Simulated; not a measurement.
Band alignment of van der Waals layers

Plane-wave DFT, PBE (D3 dispersion in the geometry where needed), scalar-relativistic PAW potentials, cutoff 420 eV, no spin-orbit coupling; no spin polarisation. Each layer was relaxed alone in vacuum; layers built from a prototype may never have been made or may have a lower form. Levels count down from the vacuum level.

| layer | valence top (eV) | conduction bottom (eV) |
| --- | --- | --- |
| PtSe₂ (P-3m1 as a slab) | 5.65 | 4.29 |
| SnO (P4/nmm as a slab) | 5.40 | 2.36 |
| InSe (P-6m2 as a slab) | 5.99 | 4.36 |
| AlCl₃ (P-31m as a slab, built from a prototype) | 7.91 | 2.38 |

Line the vacuum levels up. What type is each pair, where do electrons and holes collect, and what gap is left across the pair?

| pair | type | electrons | holes | highest valence top to lowest conduction bottom (eV) |
| --- | --- | --- | --- | --- |
| PtSe₂ / SnO | II (staggered), close call | PtSe₂ | SnO | 1.11 |
| PtSe₂ / InSe | II (staggered), close call | InSe | PtSe₂ | 1.29 |
| PtSe₂ / AlCl₃ | I (straddling) | PtSe₂ | PtSe₂ | 1.36 |
| SnO / InSe | II (staggered) | InSe | SnO | 1.04 |
| SnO / AlCl₃ | II (staggered), close call | AlCl₃ | SnO | 3.02 |
| InSe / AlCl₃ | I (straddling) | InSe | InSe | 1.63 |

Electrons fall to the conduction band that lies deepest under vacuum, holes rise to the shallowest valence band. Type II parts the carriers (detectors, tunnel transistors once the gap left is small), type I gathers them (emitters), and in type III charge moves over until a dipole builds up, so the rule fails there. It holds best for weak coupling; no stack was computed, and quasiparticle corrections widen the gap of a free layer by about 1 eV or more, and by 2 eV or more in AlCl₃. A close call has an offset or a gap across the pair under 0.1 eV in size, or puts a carrier in the layer whose edges move out most (as a rule the one with the wider gap) by a margin that the corrections can undo; such pairs can change type.

Spin-orbit coupling, left out, can lift the valence top by a tenth of an eV or more in selenides, tellurides and layers of other heavy elements.

Cost: about 6.3 core-minutes for the runs cited, on Arm Neoverse V2, Intel Xeon 6975P-C (Granite Rapids), Intel Xeon Platinum 8488C (Sapphire Rapids) (shared hosts).